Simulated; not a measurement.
ZrS:

```
Zr S
1.0
     0.00000    2.62500    2.62500
     2.62500    0.00000    2.62500
     2.62500    2.62500    0.00000
Zr S
1 1
Direct
  0.00000 0.00000 0.00000
  0.50000 0.50000 0.50000
```

Base run:

| Property | Result |
| --- | --- |
| Program | unnamed code |
| Functional | PBEsol |
| Potentials or basis | all-electron LAPW, scalar-relativistic |
| Cutoff | 212 eV |
| Density cutoff | 847 eV |
| Basis error allowed | 0.001 eV/atom |
| k mesh | 9 × 9 × 9 |
| Occupations | fermi-dirac, width 0.05 eV |
| Spin | no spin polarisation |

Its results: band gap on the k mesh none (metal or under the smearing width); pressure -6.4 GPa.

Question: After a change of settings the same cell gave: band gap on the k mesh none (metal or under the smearing width); pressure 0.9 GPa. Which change was it?
A. k mesh from 9 × 9 × 9 to 5 × 5 × 5; occupations from fermi-dirac, width 0.05 eV to fermi-dirac, width 0.03 eV
B. occupations from fermi-dirac, width 0.05 eV to gaussian, width 0.05 eV
C. hubbard terms from none to Zr d U = 6 eV
D. potentials or basis from all-electron LAPW, scalar-relativistic to all-electron PAW datasets made for the crystal

Answer: C.

Caveats: U is the effective U less J, on atomic orbitals that reach past the spheres (some runs); U without spin polarisation on a metal has little footing (some runs).

Not every run made on this cell is shown here.

Timing: 13 timed runs behind this (inputs of 2 atoms) took 2.5 to 11 s of wall time each (median 3.5 s), on one thread of various AMD EPYC, Arm Neoverse and Intel Xeon processors. Among them: PBEsol band structure (2 runs), 3 to 3.2 s each; PBEsol single point (3 runs), 2.5 to 8.4 s each. This isn't a like-for-like benchmark. The hosts were shared, so the times are rough. The program was a development build.
